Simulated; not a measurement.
The system is SrCo2P2.

```
Sr Co P
1.0
    -1.89700    1.89700    5.80500
     1.89700   -1.89700    5.80500
     1.89700    1.89700   -5.80500
Sr Co P
1 2 2
Direct
  0.00000 0.00000 0.00000
  0.25000 0.75000 0.50000
  0.75000 0.25000 0.50000
  0.64750 0.64750 0.00000
  0.35250 0.35250 0.00000
```

| Quantity | Value |
| --- | --- |
| Program | unnamed code |
| Task | relaxation of cell and atoms |
| Functional | BLYP |
| Dispersion | D3(BJ) |
| Potentials or basis | built-in PAW |
| Cutoff | 420 eV (not typed: the program's choice for these potentials) |
| k mesh | 10 × 10 × 10 |
| Occupations | fermi-dirac, width 0.05 eV |
| Spin | collinear spin, ferromagnetic start |
| Starting moments | [0.0, 2.0, 2.0, 0.0, 0.0] μB |

At the start: volume 16.71 Å³/atom.

**Question.** How do energy, volume and symmetry change on relaxing?

**Answer.** It ends after 7 steps and the volume is 15.93 Å³/atom (-4.7 %); space group I4/mmm (No. 139, to 0.05 Å); moment 0.64 μB per cell.

The path:
| step | energy change (eV) | largest force (eV/Å) | volume (Å³) |
| --- | --- | --- | --- |
| 1 | 0.0000 | 0.4664 | 83.56 |
| 2 | -0.0530 | 0.4446 | 79.65 |
| 3 | -0.0676 | 0.0601 | 79.65 |
| 4 | -0.0679 | 0.0003 | 79.67 |
| 5 | -0.0667 | 0.0005 | 79.67 |
| 6 | -0.0668 | 0.0012 | 79.65 |
| 7 | -0.0668 | 0.0012 | 79.65 |

Final structure:
```yaml
crystal:
  lattice:
    - [-1.87106, 1.87106, 5.68768]
    - [1.87106, -1.87106, 5.68768]
    - [1.87106, 1.87106, -5.68768]
  atoms:
    - { symbol: Sr, position: [0.00000, 0.00000, 0.00000] }
    - { symbol: Co, position: [0.25000, 0.75000, 0.50000] }
    - { symbol: Co, position: [0.75000, 0.25000, 0.50000] }
    - { symbol: P, position: [0.64758, 0.64758, 0.00000] }
    - { symbol: P, position: [0.35242, 0.35242, 0.00000] }
```

Caveat: the plane-wave basis is chosen anew once the cell has moved, so the energies of steps on either side of that aren't comparable; the PAW data sets come from PBE, with cores solved anew for the run's functional, which leaves a small shift of forces and pressure.

The BLYP+D3(BJ) cell relaxation behind this (5 atoms in its input) took 2 min (wall time) on 2 threads of Intel Xeon Platinum 8259CL (Skylake/Cascade Lake), with a peak memory of 0.76 GiB. Command: `dft run input.yaml --threads 2 --pin off --max-ram 5632MiB --backend cpu --events-out ev --progress --plain --runs-dir out`. The host was shared, and the program was a development build.
